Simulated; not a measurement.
AlN: the effect of functional

AlN:

```
CELL_PARAMETERS angstrom
0.00000 2.02086 2.02086
2.02086 0.00000 2.02086
2.02086 2.02086 0.00000
ATOMIC_POSITIONS crystal
Al 0.50000 0.50000 0.50000
N 0.00000 0.00000 0.00000
```

Measurements of this composition are mostly on another form, of space group No. 186.

The cell isn't the ideal one: volume scaled by 0.98.

Alike in all runs:

- Program: an electronic-structure code
- Task: single point
- Potentials or basis: all-electron LAPW, scalar-relativistic
- Cutoff: 327 eV (chosen from the basis error)
- Basis error allowed: 0.001 eV/atom
- k mesh: 11 × 11 × 11
- Occupations: fermi-dirac, width 0.05 eV
- Spin: no spin polarisation

Question: One run gave: gap on the mesh 4.60 eV; pressure -6.0 GPa. Which functional did it use?
A. LDA
B. r2SCAN
C. PBEsol

Answer: A.

```tsv
functional	gap on the mesh (eV)	pressure (GPa)
LDA	4.60	-6.0
PBEsol	4.69	0.7
r2SCAN	5.63	-0.6
```

Caveats: an odd mesh through Γ misses points on the zone boundary, where band edges often lie.

Wall-clock times with 2 atoms in the input: LDA single point, 2.8 s; PBEsol single point, 3 s; r2SCAN single point, 3.7 s. They ran on one thread of Intel Xeon 6975P-C (Granite Rapids). Each time covers all that its run computed. The hosts were shared, and the program was a development build.
